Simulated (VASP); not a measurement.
Here is a VASP 6.6.1 calculation.

File INCAR:

```
SYSTEM = ThS
PREC = Accurate ; ENCUT = 520
EDIFF = 1E-6 ; ISMEAR = -1
SIGMA = 0.05 ; LREAL = .FALSE.
LASPH = .TRUE. ; NELM = 100
ALGO = Normal ; ISIF = 2
LWAVE = .FALSE. ; LCHARG = .FALSE.
METAGGA = R2SCAN ; LMIXTAU = .TRUE.
```

Contents of KPOINTS:

```
Automatic mesh
0
G
  8 8 8
  0 0 0
```

POSCAR

```
ThS
1.0
    0.0000000000      2.8410000000      2.8410000000
    2.8410000000      0.0000000000      2.8410000000
    2.8410000000      2.8410000000      0.0000000000
Th S
1 1
Direct
    0.0000000000      0.0000000000      0.0000000000
    0.5000000000      0.5000000000      0.5000000000
```

Potentials or basis: VASP PAW PBE potentials, release 64 (Th, S).

Run with:

```bash
$ cat potpaw_PBE.64/Th/POTCAR potpaw_PBE.64/S/POTCAR > POTCAR
$ mpirun -np 1 vasp_std > vasp.out
```

Question: What does it give for the pressure?

Answer: 2.8 GPa.

Question: What does it give for the band gap on the k mesh?

Answer: None (metal or under the smearing width).

Caveat: the PAW data sets were made with another functional, which shifts forces and pressure a little; spin-orbit coupling is left out, which moves the levels of the heavy elements.

Run time: the r2SCAN single point behind this (2 atoms in its input) took 2.1 min on one MPI rank of Intel Xeon Platinum 8259CL (Skylake/Cascade Lake). The host was shared with other jobs.
